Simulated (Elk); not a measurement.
**LiF (Griceite) under changes of volume**

One of the cells (8.333 Å³/atom); the others are scaled copies at fixed shape and fractional positions:

```
CELL_PARAMETERS angstrom
0.00000 2.02734 2.02734
2.02734 0.00000 2.02734
2.02734 2.02734 0.00000
ATOMIC_POSITIONS crystal
F 0.50000 0.50000 0.50000
Li 0.00000 0.00000 0.00000
```

```yaml
Program: Elk 11.2.3 (patched build)
Functional: PBE
Potentials_or_basis: APW+lo converged
rgkmax: 10
k_mesh: 11 × 11 × 11
Occupations: fermi-dirac, width 0.05 eV
Spin: no spin polarisation
```

```csv
volume (Å³/atom),energy over the lowest point (meV/atom),gap on the mesh (eV)
7.679,?,?
7.842,8.73,9.44
8.006,4.17,9.25
8.333,0.00,8.90
8.496,0.07,8.73
8.659,1.39,8.57
```

**Question.** What does the run at 7.679 Å³/atom give?

**Answer.** Energy over the lowest point 15.16 meV/atom; gap on the mesh 9.64 eV.

Worked out: A Birch-Murnaghan fit of order 3 (a polynomial in V^(-2/3)) to the other rows has its minimum at 8.41 Å³/atom with B0 = V·E''(V) = 67 GPa and B' = 4.0. It gives 15.13 meV/atom at 7.679 Å³/atom, against the run's 15.16. A straight line through the other rows of the gap, of slope -8.78 eV per unit of ln V (its deformation potential), extrapolates to 9.62 eV, against the run's 9.64.

Energies are extrapolated to zero smearing.

Caveats: an odd mesh through Γ misses points on the zone boundary, where band edges often lie.

Cost: 6 timed runs behind this (PBE equation of state; inputs of 2 atoms) took 14 to 16 s of wall time each (median 15 s), on 4 threads of AMD EPYC 9R14 (Zen 4). Launch command: `OMP_NUM_THREADS=4 elk`. The hosts were shared, so the times are rough.
